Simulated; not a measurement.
# PtSe2 (Sudovikovite) (P-3m1): further runs

Aim: see how the results for PtSe2 (Sudovikovite) move with the level of theory and the settings. Levels: PBE, BLYP, revPBE+D3(BJ), revPBE+D4. Tasks: single point, relaxation of cell and atoms.

Program: an electronic-structure code. These are calculated values, not measurements. Logs are shortened: lines on timing, memory, paths and dates and some standing lists are left out, and cuts for length are marked.

### 1 The structure

It takes space group P-3m1 (No. 164, trigonal). The conventional cell has a = 3.724 Å, b = 3.724 Å, c = 5.062 Å, α = 90.00°, β = 90.00°, γ = 120.00°. Around Pt (site symmetry -3m) lie 6 Se at 2.49 Å. Se (site symmetry 3m) has 3 Pt at 2.49 Å as nearest neighbours.

### 2 Single point, PBE

Input file input.yaml:

```yaml
crystal:
  lattice:
    - [3.724, 0.0, 0.0]
    - [-1.862, 3.2250786037, 0.0]
    - [0.0, 0.0, 5.062]
  atoms:
    - { symbol: Pt, position: [0.0, 0.0, 0.0] }
    - { symbol: Se, position: [0.6666666667, 0.3333333333, 0.75] }
    - { symbol: Se, position: [0.3333333333, 0.6666666667, 0.25] }
hamiltonian:
  xc: pbe
  pseudopotentials: { kind: paw }
kpoints:
  mp_grid: { grid: [8, 8, 5] }
scf:
  occupations: { method: gaussian, width: 0.015 }
output:
  forces: true
  stress: true
  eigenvalues: true
  write_density: true
  write_potential: true
  elf: true
  volumetric_format: npy
```

Potentials or basis: built-in PAW.

Started as:

```sh
dft run input.yaml --threads 2 --pin off --max-ram 5632MiB --backend cpu --events-out ev --progress --plain --runs-dir out
```

Standard output:

```text
Warning: RAYON_NUM_THREADS=2 ignored (pool sized by the plan → 2); use --threads N
Engine: dft, x86_64-unknown-linux-gnu
Pseudopotentials: kind: paw
Pseudopotential: Pt, paw, valence charge 18, recommended cutoff 420 eV (normal), Pt.paw
Pseudopotential: Se, paw, valence charge 16, recommended cutoff 420 eV (normal), Se.paw
Functional definition: PBE
  parameter kappa = 0.804
  parameter beta = 0.06672455060314922
  exchange = pbe_x(kappa = kappa, mu = beta*pi^2/3)
  correlation = pbe_c(beta = beta)
Crystal: 3 atoms, lattice volume = 60.796 Å³
Basis set: ecut = 420 eV, 1205 PW (Γ), exchange–correlation on 50×50×72 points (8 copies of the dense FFT grid, shifted against one another)
Bands: 30, of which v1, the nominal top of the filled ones, is band 25 counted from 1 (24 counted from 0)
Symmetry: 12 space group operations
Space group: P-3m1 (ITA 164), of the structure as read, at distance tolerance 3.9e-5 Å
k-points: 40 of 320
Non-local potential: Pt, projectors of the file, l = 0: 3, l = 1: 2, l = 2: 2, l = 3: 1
Non-local potential: Se, projectors of the file, l = 0: 2, l = 1: 2, l = 2: 3, l = 3: 1
PAW form: soft (Blöchl's): semilocal exchange-correlation on the pseudo side does not see the compensation charge
PAW one-centre angular grid: Pt, 590 points (default); XC on 64 Gauss nodes
PAW one-centre angular grid: Se, 590 points (default); XC on 64 Gauss nodes
Initial density: superposition of atomic densities (neutral atoms: chi_scale 0, normalization atom), corrected by the library's trained network
Initial wavefunctions: pseudopotential atomic-orbital guess
Functional: x = pbe(κ = 0.804, μ = 0.2195149727645171), c = pbe(β = 0.06672455060314922)
SCF iter   1: F=—  HF=-23462.251885 eV  |F-HF|=—  |Δ(HF+E_count)|=         —  Δρ=3.51e-3  dr2=6.60e-3  ethr=1.77e-3  ⟨swp⟩=6.2  Hψ=4737  notcnv=0
preconditioner: auto → LDOS  [insulator: Δε(μ)=0.106 eV  Ē_g=10.189 eV  σ=0.015 eV  W_gap=0.92  n_scr=22 (ndim 8)  ℏωp=22.3 eV  f_vac=0.035  D(μ)=1.18/eV (n_scr^D=2)  ε∞_Penn≈5.8  β→1.0]
SCF iter   2: F=—  HF=-23462.252899 eV  |F-HF|=—  |Δ(HF+E_count)|=   1.01e-3  Δρ=8.76e-4  dr2=3.84e-4  ethr=1.32e-5  ⟨swp⟩=2.0  Hψ=2117  notcnv=0  defer=37
SCF iter   3: F=—  HF=-23462.252876 eV  |F-HF|=—  |Δ(HF+E_count)|=   2.29e-5  Δρ=2.20e-4  dr2=3.59e-5  ethr=7.68e-7  ⟨swp⟩=2.0  Hψ=2287  notcnv=0  defer=37
SCF iter   4: F=—  HF=-23462.252847 eV  |F-HF|=—  |Δ(HF+E_count)|=   2.88e-5  Δρ=5.07e-5  dr2=2.57e-6  ethr=7.17e-8  ⟨swp⟩=2.8  Hψ=2173  notcnv=0  defer=37
iter 5 did not close the SCF: its close was put off for the readings that it lacked (scf_convergence_deferred on its scf_iter line)
SCF iter   5: F=-23462.252847 eV  HF=-23462.252847 eV  |F-HF|=4.93e-8  |Δ(HF+E_count)|=   1.76e-7  Δρ=9.60e-6  dr2=3.57e-8  ethr=5.15e-9  ⟨swp⟩=2.0  Hψ=1521  notcnv=0  defer=37
SCF iter   6: F=-23462.252847 eV  HF=-23462.252847 eV  |F-HF|=8.84e-9  |Δ(HF+E_count)|=   5.83e-8  Δρ=3.27e-6  dr2=4.73e-9  ethr=7.13e-11  ⟨swp⟩=7.9  Hψ=7922  notcnv=0
SCF 1 converged in 6 iterations: F = -23462.252847 eV  dr2 = 4.73e-9
SCF converged after 6 iterations
Free energy (F): -23462.252847 eV
Harris-Foulkes:  -23462.252847 eV  (|F-HF|=8.84e-9)
Internal energy: -23462.252714 eV  (E = F + TS)
E sigma→0 (E₀):  -23462.252781 eV
Entropy (-TS):   -0.000133 eV (-0.044 meV/atom)
Fermi energy:    13.421750 eV
--- Per-component energies (eV) ---
  E_band       = -958.364399
  E_kinetic    = 876.403774
  E_local      = -6791.656869  (includes V_loc(G=0)·N_el)
  E_nonlocal   = -990.585853
  E_hartree    = 3150.820410
  E_xc         = -471.412307
  E_vxc        = -500.899018  (∫ρ·V_xc dr)
  E_paw        = -13277.885522  (= ΣΔE_a)
  E_vpaw       = 146.736827  (= ΣTr[D̂ρ^β])
  E_aug_tail   = -0.000985  (compensation charges beyond the density's cutoff)
  E_ewald      = -5957.935364
  E_smearing   = -0.000133  (= −TS)
  E_closure    = 0.000000  (closes the sum)
  Σ components = -23462.252847   (vs F -23462.252847, Δ=0.00e0)
--- Forces (eV/Å), atoms counted from 1 ---
  atom   1  Pt    -0.00000000     0.00000000     0.00000000
  atom   2  Se     0.00000000    -0.00000000    -0.56981218
  atom   3  Se    -0.00000000     0.00000000     0.56981218
  max |Σ_I F_I| component: 2.31e-18 eV/Å
--- Stress (GPa, compression-positive) ---
        7.898116      -0.000000      -0.000000
        0.000000       7.898116       0.000000
       -0.000000       0.000000       6.172389
  P = ⅓ Tr σ = 7.3229 GPa (73.229 kbar)
--- Band table (eV; the first three rows and the last of 40) ---
  k-point 0: bands = ["-86.2524", "-40.5043", "-40.5043", "-40.4106", "-35.2302", "-35.2302", "-35.2279", "-35.2279", "-35.2116", "-35.2116", "-35.2066", "-35.2066", "-35.2010", "-35.2007", "-2.4013", "0.4257", "6.1102", "6.8139", "6.8139", "9.2701", "9.2701", "10.7168", "12.2428", "12.2428", "13.7244", "14.7781", "14.7781", "16.9297", "17.5312", "20.6148"]
  k-point 1: bands = ["-86.2524", "-40.5043", "-40.5043", "-40.4106", "-35.2301", "-35.2301", "-35.2279", "-35.2279", "-35.2112", "-35.2112", "-35.2070", "-35.2070", "-35.2010", "-35.2007", "-2.2552", "0.0780", "6.6285", "6.8319", "6.8319", "9.2588", "9.2588", "10.6829", "12.0771", "12.0771", "12.8791", "15.0667", "15.0667", "17.2385", "18.3690", "20.4746"]
  k-point 2: bands = ["-86.2524", "-40.5043", "-40.5043", "-40.4106", "-35.2300", "-35.2300", "-35.2280", "-35.2280", "-35.2105", "-35.2105", "-35.2078", "-35.2078", "-35.2011", "-35.2006", "-1.9141", "-0.5433", "6.8615", "6.8615", "7.6290", "9.2421", "9.2421", "10.4710", "11.7565", "11.8458", "11.8458", "15.5388", "15.5388", "17.9555", "19.4760", "20.1592"]
  k-point 39: bands = ["-86.2521", "-40.5127", "-40.5101", "-40.4099", "-35.2297", "-35.2294", "-35.2288", "-35.2280", "-35.2106", "-35.2091", "-35.2088", "-35.2084", "-35.2004", "-35.2004", "-0.4457", "-0.3132", "6.3761", "6.9041", "7.4759", "8.4637", "8.8075", "9.5199", "9.6652", "10.7403", "11.0029", "14.8019", "15.3073", "19.1687", "20.2214", "21.0543"]
```

Run time: 5.3 s. Hardware: 2 threads of Intel Xeon at 2.50GHz (Skylake/Cascade Lake), shared host; peak memory 0.4 GiB.

Results:

```
Free energy            : -23462.2528 eV
Pressure               : 7.3 GPa
Largest force          : 0.570 eV/Å
Band gap on the k mesh : none (metal or under the smearing width)
```

Forces on the atoms (eV/Å):
```
Pt   0.000  0.000  0.000
Se   0.000  0.000 -0.570
Se   0.000  0.000  0.570
```

Levels at points of the mesh, in eV from the Fermi level:
```tsv
k point	band 23	band 24	band 25	band 26	band 27	band 28
(0.00, 0.00, 0.00)	-1.18	-1.18	0.30	1.36	1.36	3.51
(0.00, -0.50, 0.00)	-3.64	-3.55	-3.10	0.56	2.25	4.69
```

Spin-orbit coupling is left out, which matters for the levels of Pt.

### 3 Relaxation of cell and atoms, BLYP

input.yaml: that of step 2 with these lines changed.

```diff
@@ -10,3 +10,3 @@
 hamiltonian:
-  xc: pbe
+  xc: blyp
   pseudopotentials: { kind: paw }
@@ -15,3 +15,3 @@
 scf:
-  occupations: { method: gaussian, width: 0.015 }
+  occupations: { method: fermi_dirac, width: 0.05 }
 output:
@@ -19,3 +19,2 @@
   stress: true
-  eigenvalues: true
   write_density: true
@@ -24 +23,5 @@
   volumetric_format: npy
+relax:
+  f_tol: 0.01
+  max_steps: 40
+  cell: { stress_tol: 0.05 }
```

Potentials or basis: built-in PAW.

Started as:

```sh
dft run input.yaml --threads 2 --pin off --max-ram 5632MiB --backend cpu --events-out ev --progress --plain --runs-dir out
```

It took 3.3 min on 2 threads of Intel Xeon at 2.50GHz (Skylake/Cascade Lake), shared host; peak memory 0.5 GiB.

The run converged. Its results:

| Quantity | Value |
| --- | --- |
| Free energy | -23510.6503 eV |
| Relaxed volume | 38.49 Å³/atom |
| Relaxed cell | a = 3.820 Å, b = 3.820 Å, c = 9.137 Å, α = 90.00°, β = 90.00°, γ = 120.00° |
| Space group after relaxing (to 0.05 Å) | P-3m1 (No. 164) |
| Energy gained by relaxing | 156.8 meV/atom |
| Ionic steps | 33 |
| Pressure after relaxing | 0.0 GPa |
| Band gap on the k mesh | 1.29 eV, indirect (least direct gap 1.44 eV) |

The path:
```tsv
step	energy change (eV)	largest force (eV/Å)	volume (Å³)
1	0.0000	1.0276	60.80
2	-0.3086	0.3541	69.69
3	-0.3422	0.3087	73.22
4	-0.3794	0.1625	74.90
5	-0.3875	0.0172	76.05
6	-0.3880	0.0156	75.45
7	-0.3881	0.0012	75.46
8	-0.4065	0.0061	75.46
9	-0.4179	0.0072	77.19
10	-0.4313	0.0238	80.11
11	-0.4392	0.0198	83.03
12	-0.4400	0.0325	86.06
13	-0.4407	0.0017	85.43
14	-0.4407	0.0074	85.24
15	-0.4467	0.0055	85.24
16	-0.4497	0.0053	86.83
17	-0.4538	0.0271	89.95
18	-0.4565	0.0207	92.93
19	-0.4562	0.0243	96.13
20	-0.4568	0.0078	95.06
21	-0.4603	0.0091	95.06
22	-0.4617	0.0051	96.82
23	-0.4635	0.0060	100.14
24	-0.4646	0.0083	102.97
25	-0.4646	0.0089	103.35
26	-0.4645	0.0005	104.73
27	-0.4645	0.0022	104.89
28	-0.4669	0.0033	104.89
29	-0.4673	0.0012	106.09
30	-0.4681	0.0154	109.20
31	-0.4685	0.0198	112.30
32	-0.4681	0.0008	115.48
33	-0.4703	0.0017	115.48
```

Final structure:
```cif
data_structure
_symmetry_space_group_name_H-M 'P 1'
_symmetry_Int_Tables_number 1
_cell_length_a 3.8204
_cell_length_b 3.8204
_cell_length_c 9.1366
_cell_angle_alpha 90.000
_cell_angle_beta 90.000
_cell_angle_gamma 120.000
_cell_volume 115.48
loop_
_atom_site_label
_atom_site_type_symbol
_atom_site_fract_x
_atom_site_fract_y
_atom_site_fract_z
_atom_site_occupancy
Pt1 Pt 0.00000 0.00000 0.00000 1
Se1 Se 0.66667 0.33333 0.85443 1
Se2 Se 0.33333 0.66667 0.14557 1
```

Levels at points of the mesh, in eV from the valence-band top:
```
            k point  band 21  band 22  band 23  band 24  band 25  band 26  band 27  band 28  band 29  band 30
 (0.00, 0.00, 0.00)    -2.51    -1.13    -0.45     0.00     0.00     2.72     2.72     4.09     5.70     6.74
(0.00, -0.50, 0.00)    -2.07    -2.07    -1.78    -1.60    -1.19     2.16     2.52     4.61     6.34     7.98
```

Caveat: the volume moved by over 15 %; odd divisions of the mesh miss points on the zone boundary, where band edges often lie, so the gap on the mesh can be too wide; the plane-wave basis is chosen anew once the cell has moved, so the energies of steps on either side of that aren't comparable; spin-orbit coupling is left out, which moves the levels of the heavy elements; the volume moved by +90 % from the deposited cell, more than functionals usually miss; the PAW data sets come from PBE, with cores solved anew for the run's functional, which leaves a small shift of forces and pressure.

[end of part 1 of 2]
